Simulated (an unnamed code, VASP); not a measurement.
**AlAs: VASP beside the unnamed code**

Contents of INCAR:

```
PREC = Accurate
ENCUT = 520
EDIFF = 1E-7
ISMEAR = 0
SIGMA = 0.1
LREAL = False
LASPH = True
NELM = 100
ALGO = Fast
ISIF = 2
LWAVE = False
LCHARG = False
GGA = PE
NBANDS = 11
```

File KPOINTS:

```
Automatic mesh
0
Gamma
  6 6 6
```

Contents of POSCAR:

```
AlAs
1.0
    0.0000000000      2.6484560000      2.6484560000
    2.6484560000      0.0000000000      2.6484560000
    2.6484560000      2.6484560000      0.0000000000
Al As
1 1
Direct
    0.5000000000      0.5000000000      0.5000000000
    0.0000000000      0.0000000000      0.0000000000
```

Input for the unnamed code:

```yaml
crystal:
  lattice:
    - [0.0, 2.648456, 2.648456]
    - [2.648456, 0.0, 2.648456]
    - [2.648456, 2.648456, 0.0]
  atoms:
    - { symbol: Al, position: [0.5, 0.5, 0.5] }
    - { symbol: As, position: [0.0, 0.0, 0.0] }
basis:
  ecutwfc: 420
kpoints:
  mp_grid: { grid: [6, 6, 6] }
hamiltonian:
  xc: pbe
scf:
  occupations: { method: gaussian, width: 0.1 }
output:
  forces: true
  stress: true
  eigenvalues: true
```

Measurements of this composition are mostly on another form, of space group No. 216.

Alike in both runs: task single point; functional PBE; k mesh 6 × 6 × 6; occupations gaussian, width 0.1 eV; no spin polarisation.

|  | VASP | unnamed code |
| --- | --- | --- |
| version | VASP 6.6.1 | unnamed code |
| potentials or method | VASP PAW PBE potentials, release 64 (Al, As) | scalar-relativistic, plane waves, PAW |
| plane-wave cutoff (eV) | 520 | 420 |
| valence electrons in the cell | 8 | 18 |

The unnamed code gave:

- gap on the k mesh at the Fermi level (eV): none
- pressure (GPa): 0.8

Q: What did VASP give for the same quantities?

A: gap on the k mesh at the Fermi level (eV): none; pressure (GPa): 1.0.

A gap of «none» marks a metal or a gap that the smearing closes. The two sets of potentials don't hold the same shells in valence.

How long it took:

|  | VASP | unnamed code |
| --- | --- | --- |
| wall time | not given | 0.82 s |
| run on | 1 core | 1 thread |
| processor | Intel Xeon Platinum 8375C (Ice Lake) | Arm Neoverse V1 |
| launch command | `mpirun -np 1 vasp_std > vasp.out` | `dft run input.yaml --threads 1 --pin off --max-ram 2560MiB --backend cpu --events-out ev --progress --plain --runs-dir out` |

Each run was timed once on a shared host, so it is rough. A run may also have computed things that aren't shown. The unnamed code was a development build. These times show the scale of the cost.
